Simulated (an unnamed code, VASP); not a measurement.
# One calculation of RbCl, two programs

```
Rb Cl
1.0
     3.93597    0.00000    0.00000
     0.00000    3.93597    0.00000
     0.00000    0.00000    3.93597
Rb Cl
1 1
Direct
  0.00000 0.00000 0.00000
  0.50000 0.50000 0.50000
```

Measurements of this composition are mostly on another form, of space group No. 225.

Alike in both runs: task band structure; functional r2SCAN; k mesh 7 × 7 × 7; occupations fermi-dirac, width 0.05 eV; no spin polarisation.

|  | VASP | unnamed code |
| --- | --- | --- |
| version | VASP 6.6.1 | unnamed code |
| potentials or method | VASP PAW PBE potentials, release 64 (Rb_sv, Cl) | unnamed-code PAW |
| plane-wave cutoff (eV) | 520 | 500 |
| valence electrons in the cell | 16 | 16 |

|  | VASP | unnamed code | unnamed code less VASP |
| --- | --- | --- | --- |
| gap on the k mesh at the Fermi level (eV) | 5.77 | 5.77 | -0.005 |
| least direct gap on the mesh (eV) | 5.84 | 5.84 | -0.005 |
| gap along the band path (eV) | 5.75 | 5.75 | -0.004 |
| pressure (GPa) | -0.1 | -0.1 | +0.01 |

With one functional, cell and mesh, what is left measures potentials, basis and numerics.

Caveats: the PAW data sets were made with another functional, which shifts forces and pressure a little (VASP); the PAW data sets come from PBE, with cores solved anew for the run's functional, which leaves a small shift of forces and pressure (unnamed code). r2SCAN opens gaps a little over a GGA but as a rule still falls short of measured ones.

How long it took:

|  | VASP | unnamed code |
| --- | --- | --- |
| wall time | not given | 2.8 s |
| run on | 1 core | 2 threads |
| processor | Intel Xeon 6975P-C (Granite Rapids) | Arm Neoverse V2 |
| launch command | `mpirun -np 1 vasp_std > vasp.out` | `dft run input.yaml --threads 2 --pin off --max-ram 5632MiB --backend cpu --events-out ev --progress --plain --runs-dir out` |

Each time is that of a single run on a shared host, so it is rough. A time includes anything else that the run computed. The unnamed code was a development build. These times show the scale of the cost.
